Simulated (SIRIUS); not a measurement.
# ZrC (Fm-3m) in SIRIUS: equation of state

How stiff is ZrC in PBE, and what volume does it want? The cell is scaled to several volumes.

Everything below comes from runs of SIRIUS 7.10.0. Logs are shortened: lines on timing, memory, paths and dates and some standing lists are left out, and cuts for length are marked. The log counts tension as positive stress, the text compression.

## 1. The structure

It takes space group Fm-3m (No. 225, cubic). Conventional cell: a = 4.730 Å, b = 4.730 Å, c = 4.730 Å, α = 90.00°, β = 90.00°, γ = 90.00°. Around Zr (site symmetry m-3m) lie 6 C at 2.37 Å. Around C (site symmetry m-3m) lie 6 Zr at 2.37 Å.

## 2. Single point, PBE, 12.43 Å³/atom (volume scaled by 0.94)

The input, sirius.json:

```json
{
  "control": {
    "processing_unit": "cpu",
    "verbosity": 2,
    "num_bands_to_print": 15,
    "print_forces": true,
    "print_stress": true
  },
  "parameters": {
    "electronic_structure_method": "pseudopotential",
    "xc_functionals": ["XC_GGA_X_PBE", "XC_GGA_C_PBE"],
    "gk_cutoff": 9.1,
    "pw_cutoff": 18.2,
    "ngridk": [10, 10, 10],
    "shiftk": [0, 0, 0],
    "smearing": "fermi_dirac",
    "smearing_width": 0.0018374661,
    "num_bands": 15,
    "num_mag_dims": 0,
    "num_dft_iter": 100,
    "energy_tol": 1e-08,
    "density_tol": 1e-06
  },
  "iterative_solver": {
    "type": "davidson",
    "min_tolerance": 1e-10
  },
  "mixer": {
    "type": "anderson",
    "beta": 0.7,
    "max_history": 8
  },
  "settings": {
    "tol_ne": 1e-10
  },
  "unit_cell": {
    "lattice_vectors": [
      [0.0, 4.377968475148, 4.377968475148],
      [4.377968475148, 0.0, 4.377968475148],
      [4.377968475148, 4.377968475148, 0.0]
    ],
    "atom_coordinate_units": "lattice",
    "atom_types": ["Zr", "C"],
    "atom_files": {
      "Zr": "Zr.json",
      "C": "C.json"
    },
    "atoms": {
      "Zr": [
        [0.5, 0.5, 0.5]
      ],
      "C": [
        [0.0, 0.0, 0.0]
      ]
    }
  }
}
```

Potentials or basis: PseudoDojo 0.4.1 PBE standard (scalar relativistic).

Launch:

```console
$ upf_to_json Zr.upf
$ upf_to_json C.upf
$ OMP_NUM_THREADS=1 sirius.scf --input=sirius.json --output=out.json --task=0
```

Output:

```text
[info] SIRIUS version : 7.10.0
[info] number of MPI ranks           : 1
[info] MPI grid                      : 1 1
[info] maximum number of OMP threads : 1
[fft] FFT context for density and potential
[fft] =====================================
[fft]   comm size                             : 1
[fft]   plane wave cutoff                     : 18.2
[fft]   grid size                             : 40 40 40   total : 64000
[fft]   grid limits                           : -19 20   -19 20   -19 20
[fft]   number of G-vectors within the cutoff : 8481
[fft]   local number of G-vectors             : 8481
[fft]   number of G-shells                    : 486
[fft] FFT context for coarse grid
[fft] =====================================
[fft]   comm size                             : 1
[fft]   plane wave cutoff                     : 18.2
[fft]   grid size                             : 40 40 40   total : 64000
[fft]   grid limits                           : -19 20   -19 20   -19 20
[fft]   number of G-vectors within the cutoff : 8481
[fft]   local number of G-vectors             : 8481
[fft]   number of G-shells                    : 486
[unit cell] lattice vectors
[unit cell]   a1 :       0.0000000000      4.3779684751      4.3779684751
[unit cell]   a2 :       4.3779684751      0.0000000000      4.3779684751
[unit cell]   a3 :       4.3779684751      4.3779684751      0.0000000000
[unit cell] reciprocal lattice vectors
[unit cell]   b1 :      -0.7175914289      0.7175914289      0.7175914289
[unit cell]   b2 :       0.7175914289     -0.7175914289      0.7175914289
[unit cell]   b3 :       0.7175914289      0.7175914289     -0.7175914289
[unit cell] unit cell volume :       167.82161093 [a.u.^3]
[unit cell] 1/sqrt(omega)    :         0.07719267
[unit cell] MT volume        :         0.00000000 ( 0.00%)
[unit cell] IT volume        :       167.82161093 (100.00%)
[unit cell] number of atom types : 2
[unit cell] type id : 0 symbol : Zr mt_radius :  16.210000 num_atoms : 1
[unit cell] type id : 1 symbol :  C mt_radius :  12.470000 num_atoms : 1
[unit cell] total number of atoms : 2
[unit cell] number of symmetry classes : 2
[unit cell] number of PAW atoms : 0
[unit cell] atom id  type id  class id             position                      vector_field
[unit cell] ------------------------------------------------------------------------------------------
[unit cell]      0        0        0      0.50000   0.50000   0.50000      0.00000   0.00000   0.00000
[unit cell]      1        1        1      0.00000   0.00000   0.00000      0.00000   0.00000   0.00000
[unit cell] atom id         position (Cartesian, a.u.)
[unit cell] ---------------------------------------------
[unit cell]      0       4.377968    4.377968    4.377968
[unit cell]      1       0.000000    0.000000    0.000000
[unit cell] class id : 0 atom id : 0
[unit cell] class id : 1 atom id : 1
[unit cell] minimum bond length:     4.377968
[unit cell] total number of pseudo wave-functions: 14
[sym] space group number   : 225
[sym] international symbol : Fm-3m
[sym] Hall symbol          : -F 4 2 3
[sym] space group transformation matrix :
[sym]   0.0000  0.5000  0.5000
[sym]   0.5000  0.0000  0.5000
[sym]   0.5000  0.5000  0.0000
[sym] space group origin shift :
[sym]   0.0000  0.0000 -0.0000
[sym] number of space group operations  : 48
[sym] number of magnetic group operations : 48
[sym] metric tensor error: 0.0000e+00
[sym] rotation matrix error: 3.3307e-16
[sym] symmetry operations
[... list of symmetry operations ...]
[atom type] label          : Zr
[atom type] --------------------------------------------------------------------------------
[atom type] symbol         : Zr
[atom type] name           :
[atom type] zn             : 12
[atom type] mass           : 0
[atom type] mt_radius      : 16.21
[atom type] num_mt_points  : 1622
[atom type] grid_origin    : 0
[atom type] grid_name      : external
[atom type] number of core electrons    : 0
[atom type] number of valence electrons : 12
[atom type] total number of radial functions : 6
[atom type] lmax of radial functions         : 2
[atom type] max. number of radial functions  : 2
[atom type] total number of basis functions  : 18
[atom type] number of aw basis functions     : 18
[... 190 lines left out ...]
[diagonalize] average number of iterations: 1.29787
[find] Total energy                   :     -56.70594500 (Ha),    -113.41189000 (Ry)
[find] Free energy (E-TS)             :     -56.70603609 (Ha),    -113.41207217 (Ry)
[find] band gap (eV)                  :       0.00000000
[find] Efermi                         :       0.58085953
[find] iteration : 3, RMS : 1.880626267630e-03, energy difference : -5.160526684733e-05
[find] Hartree energy of density residual : 3.264805822502e-04
[find] | SCF iteration   4 out of 100|
[diagonalize] iterative solver tolerance (occupied, empty): 0.00018376 0.00018376
[... 101 lines left out ...]
[find] Free energy (E-TS)             :     -56.70629635 (Ha),    -113.41259271 (Ry)
[find] band gap (eV)                  :       0.00000000
[find] Efermi                         :       0.57832205
[find] iteration : 15, RMS : 6.956954069915e-09, energy difference : -4.894218363916e-11
[find] Hartree energy of density residual : 1.153123057707e-15
[find] | SCF iteration  16 out of 100|
[diagonalize] iterative solver tolerance (occupied, empty): 6.76796e-10 6.76796e-10
[diagonalize] average number of iterations: 1.2766
[find] Total energy                   :     -56.70620993 (Ha),    -113.41241987 (Ry)
[find] Free energy (E-TS)             :     -56.70629635 (Ha),    -113.41259271 (Ry)
[find] band gap (eV)                  :       0.00000000
[find] Efermi                         :       0.57832206
[find] iteration : 16, RMS : 1.733408676168e-09, energy difference : 8.427036846115e-12
[find] Hartree energy of density residual : 2.070946753443e-16
[find] bands are converged : true
[find] iterative solver converged : false
[find] +------------------------------+
[find] | SCF iteration  17 out of 100|
[find] +------------------------------+
[diagonalize] iterative solver tolerance (occupied, empty): 1.73341e-10 1.73341e-10
[diagonalize] average number of iterations: 2.70213
[diagonalize] Lowest band energies
[diagonalize] ik:    0   -1.184420   -0.364297   -0.364297   -0.364297    0.156459    0.612859    0.612859    0.612859    0.618456    0.618456    0.618456    0.685909    0.685909    0.864464    0.968276
[diagonalize] ik:    1   -1.183991   -0.368093   -0.364616   -0.364616    0.165370    0.563377    0.574167    0.574167    0.632874    0.632874    0.649852    0.728368    0.728368    0.881474    0.992008
[diagonalize] ik:    2   -1.182865   -0.377692   -0.365446   -0.365446    0.189734    0.503562    0.528509    0.528509    0.658201    0.658201    0.672094    0.800695    0.800695    0.916108    1.047702
[diagonalize] ik:    3   -1.181460   -0.388957   -0.366463   -0.366463    0.223633    0.446474    0.493380    0.493380    0.694999    0.694999    0.699250    0.875689    0.875689    0.924866    1.095003
[diagonalize] ik:    4   -1.180314   -0.397651   -0.367277   -0.367277    0.258740    0.399159    0.471669    0.471669    0.733251    0.733251    0.740983    0.877444    0.939324    0.939324    1.107193
[diagonalize] ...
[diagonalize] ik:   42   -1.178571   -0.387562   -0.386955   -0.373520    0.230832    0.452572    0.491551    0.500824    0.672304    0.734881    0.789124    0.858959    0.882893    1.060189    1.069319
[diagonalize] ik:   43   -1.178379   -0.393807   -0.378291   -0.376755    0.206565    0.498643    0.500517    0.538459    0.609921    0.782569    0.788216    0.797366    0.886958    1.010809    1.038840
[diagonalize] ik:   44   -1.178753   -0.390416   -0.381831   -0.374169    0.229711    0.455149    0.491492    0.498067    0.669253    0.740326    0.792542    0.828271    0.903521    1.031692    1.091948
[diagonalize] ik:   45   -1.178516   -0.388706   -0.384477   -0.375388    0.230099    0.458886    0.490034    0.496722    0.702161    0.703618    0.794706    0.862734    0.866058    1.059310    1.098936
[diagonalize] ik:   46   -1.178373   -0.389124   -0.383200   -0.377346    0.222862    0.485230    0.490802    0.493146    0.669650    0.735379    0.797592    0.835471    0.867920    1.066783    1.082971
[find] Charges and magnetic moments
[find] --------------------------------------------------------------------------------
[find] total charge          : 16.000000
[find] Energy
[find] --------------------------------------------------------------------------------
[find] valence_eval_sum               :      -1.27147532
[find] <rho|V^{XC}>                   :     -10.71512873
[find] <rho|E^{XC}>                   :     -12.21477601
[find] <mag|B^{XC}>                   :       0.00000000
[find] <rho|V^{H}>                    :      12.14172273
[find] one-electron contribution      :      -2.69806933 (Ha),      -5.39613865 (Ry)
[find] hartree contribution           :       6.07086137
[find] xc contribution                :     -12.21477601
[find] ewald contribution             :     -47.86422593
[find] PAW contribution               :       0.00000000
[find] smearing (-TS)                 :      -0.00008642
[find] SCF correction                 :      -0.00000003
[find] Total energy                   :     -56.70620993 (Ha),    -113.41241987 (Ry)
[find] Free energy (E-TS)             :     -56.70629635 (Ha),    -113.41259271 (Ry)
[find] band gap (eV)                  :       0.00000000
[find] Efermi                         :       0.57832206
[find] iteration : 17, RMS : 7.359407955477e-10, energy difference : 1.271871497011e-12
[find] Hartree energy of density residual : 2.023045778932e-17
[find] bands are converged : true
[find] iterative solver converged : true
[find] converged after 18 SCF iterations!
[find] Charges and magnetic moments
[find] --------------------------------------------------------------------------------
[find] total charge          : 16.000000
[find] Energy
[find] --------------------------------------------------------------------------------
[find] valence_eval_sum               :      -1.27147532
[find] <rho|V^{XC}>                   :     -10.71512873
[find] <rho|E^{XC}>                   :     -12.21477601
[find] <mag|B^{XC}>                   :       0.00000000
[find] <rho|V^{H}>                    :      12.14172273
[find] one-electron contribution      :      -2.69806933 (Ha),      -5.39613865 (Ry)
[find] hartree contribution           :       6.07086137
[find] xc contribution                :     -12.21477601
[find] ewald contribution             :     -47.86422593
[find] PAW contribution               :       0.00000000
[find] smearing (-TS)                 :      -0.00008642
[find] SCF correction                 :      -0.00000003
[find] Total energy                   :     -56.70620993 (Ha),    -113.41241987 (Ry)
[find] Free energy (E-TS)             :     -56.70629635 (Ha),    -113.41259271 (Ry)
[find] band gap (eV)                  :       0.00000000
[find] Efermi                         :       0.57832206
[ground_state] === stress tensor components [kbar] ===
[ground_state] === stress_kin ===
[ground_state] -21635.561740   -0.000000    0.000000
[ground_state]    -0.000000-21635.561740    0.000000
[ground_state]     0.000000    0.000000-21635.561740
[ground_state] === stress_har ===
[ground_state] -3547.633774   -0.000000    0.000000
[ground_state]    -0.000000-3547.633774    0.000000
[ground_state]     0.000000    0.000000-3547.633774
[ground_state] === stress_ewald ===
[ground_state] 27970.453325    0.000000    0.000000
[ground_state]     0.00000027970.453325   -0.000000
[ground_state]     0.000000   -0.00000027970.453325
[ground_state] === stress_vloc ===
[ground_state]  4200.120749    0.000000    0.000000
[ground_state]     0.000000 4200.120749   -0.000000
[ground_state]     0.000000   -0.000000 4200.120749
[ground_state] === stress_xc ===
[ground_state] -2440.098236   -0.000000    0.000000
[ground_state]    -0.000000-2440.098236    0.000000
[ground_state]     0.000000    0.000000-2440.098236
[ground_state] === stress_core ===
[ground_state]  8131.307324    0.000000   -0.000000
[ground_state]     0.000000 8131.307324   -0.000000
[ground_state]    -0.000000   -0.000000 8131.307324
[ground_state] === stress_nonloc ===
[ground_state] -12798.427415   -0.000000    0.000000
[ground_state]    -0.000000-12798.427415    0.000000
[ground_state]     0.000000    0.000000-12798.427415
[ground_state] === stress_us_nl ===
[ground_state] -12798.427415   -0.000000    0.000000
[ground_state]    -0.000000-12798.427415    0.000000
[ground_state]     0.000000    0.000000-12798.427415
[ground_state] === stress_total ===
[ground_state]  -119.839767   -0.000000    0.000000
[ground_state]    -0.000000 -119.839767    0.000000
[ground_state]     0.000000    0.000000 -119.839767
[ground_state] ==== total Forces in Ha/bohr =====
[ground_state] atom:    0, force:       0.0000000      0.0000000      0.0000000
[ground_state] atom:    1, force:       0.0000000      0.0000000      0.0000000
[ground_state] ==== ultrasoft contribution from Qij =====
[ground_state] atom:    0, force:       0.0000000      0.0000000      0.0000000
[ground_state] atom:    1, force:       0.0000000      0.0000000      0.0000000
[ground_state] ==== non-local contribution from Beta-projector =====
[ground_state] atom:    0, force:       0.0000000      0.0000000      0.0000000
[ground_state] atom:    1, force:       0.0000000      0.0000000      0.0000000
[ground_state] ==== contribution from local potential =====
[ground_state] atom:    0, force:       0.0000000      0.0000000      0.0000000
[ground_state] atom:    1, force:       0.0000000      0.0000000      0.0000000
[ground_state] ==== contribution from core density =====
[ground_state] atom:    0, force:       0.0000000      0.0000000      0.0000000
[ground_state] atom:    1, force:       0.0000000      0.0000000      0.0000000
[ground_state] ==== Ewald forces from ions =====
[ground_state] atom:    0, force:       0.0000000      0.0000000      0.0000000
[ground_state] atom:    1, force:       0.0000000      0.0000000      0.0000000
[~DFT_ground_state] local op. applied: 25940
[~DFT_ground_state] evp. work count: 6715.98
[~DFT_ground_state] number of iterative solver steps: 1784
```

Wall time 48 s (1 thread of Arm Neoverse V1, shared host); peak memory 0.34 GiB.

What came out:

```
Free energy            : -1543.0569 eV
Pressure               : 12.0 GPa
Band gap on the k mesh : none (metal or under the smearing width)
```

## 3. Single point, PBE, 12.70 Å³/atom (volume scaled by 0.96)

Edit sirius.json of step 2 so:

```diff
@@ -37,5 +37,5 @@
     "lattice_vectors": [
-      [0.0, 4.377968475148, 4.377968475148],
-      [4.377968475148, 0.0, 4.377968475148],
-      [4.377968475148, 4.377968475148, 0.0]
+      [0.0, 4.408800254869, 4.408800254869],
+      [4.408800254869, 0.0, 4.408800254869],
+      [4.408800254869, 4.408800254869, 0.0]
     ],
```

Potentials or basis: PseudoDojo 0.4.1 PBE standard (scalar relativistic).

Launch:

```console
$ upf_to_json Zr.upf
$ upf_to_json C.upf
$ OMP_NUM_THREADS=1 sirius.scf --input=sirius.json --output=out.json --task=0
```

It took 48 s on 1 thread of Arm Neoverse V1, shared host; peak memory 0.34 GiB.

It converged, with:

* Free energy: -1543.0876 eV
* Pressure: 6.5 GPa
* Band gap on the k mesh: none (metal or under the smearing width)

(Continued in part 2 of 2.)
